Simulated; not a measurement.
Crystal: CeSiI.

```
Ce I Si
1.0
     4.19767    0.00000    0.00000
    -2.09884    3.63529    0.00000
     0.00000    0.00000   12.16840
Ce I Si
2 2 2
Direct
  0.00000 0.00000 0.16476
  0.00000 0.00000 0.83524
  0.66667 0.33333 0.65760
  0.33333 0.66667 0.34240
  0.66667 0.33333 0.00509
  0.33333 0.66667 0.99491
```

The cell comes from a database or a generator and needn't be the stable form of this composition.

Alike in all runs: program unnamed; functional PBE; potentials or basis built-in PAW; cutoff 420 eV (not typed: the program's choice for these potentials); k mesh 7 × 7 × 3; occupations fermi-dirac, width 0.05 eV.

Starts and where they ended:

```csv
start,free energy over the lowest (meV/atom),net moment (μB),site or absolute moments (μB),gap
"collinear spin, ferromagnetic start of up to 1 μB",0.0,1.77,Ce +0.81; I -0.01; Si -0.01,none (metal or under the smearing width)
no spin polarisation,15.7,-,-,none (metal or under the smearing width)
"collinear spin, ferrimagnetic start of up to 1 μB",2.3,0.00,"Ce +0.75, -0.75; I +0.01, -0.01; Si +0.00, -0.00",none (metal or under the smearing width)
"collinear spin, antiferromagnetic start of up to 1 μB",2.3,0.00,"Ce +0.75, -0.75; I +0.01, -0.01; Si +0.00, -0.00",none (metal or under the smearing width)
"collinear spin, random start of up to 1.12 μB",2.3,0.00,"Ce -0.75, +0.75; I -0.01, +0.01; Si -0.00, +0.00",none (metal or under the smearing width)
```

The spin-polarised runs without a constraint all converged, yet they end up to 2 meV/atom apart: a converged run can sit in a state that isn't the lowest. Allowing spin polarisation gains 16 meV/atom. A still lower state may exist.

Caveats: without U or exact exchange the f levels are misplaced, which can close gaps and shift moments and volumes; the magnetic or orbital state may not be the lowest (some runs); spin-orbit coupling is left out, which moves the levels of the heavy elements (some runs).

Time and hardware: 5 timed runs behind this (PBE single point; inputs of 6 atoms) took 8.8 to 57 s of wall time each (median 46 s), on 2 threads of Arm Neoverse V1. Launch command: `dft run input.yaml --threads 2 --pin off --max-ram 5632MiB --backend cpu --events-out ev --progress --plain --runs-dir out`. The hosts were shared, and the program was a development build.
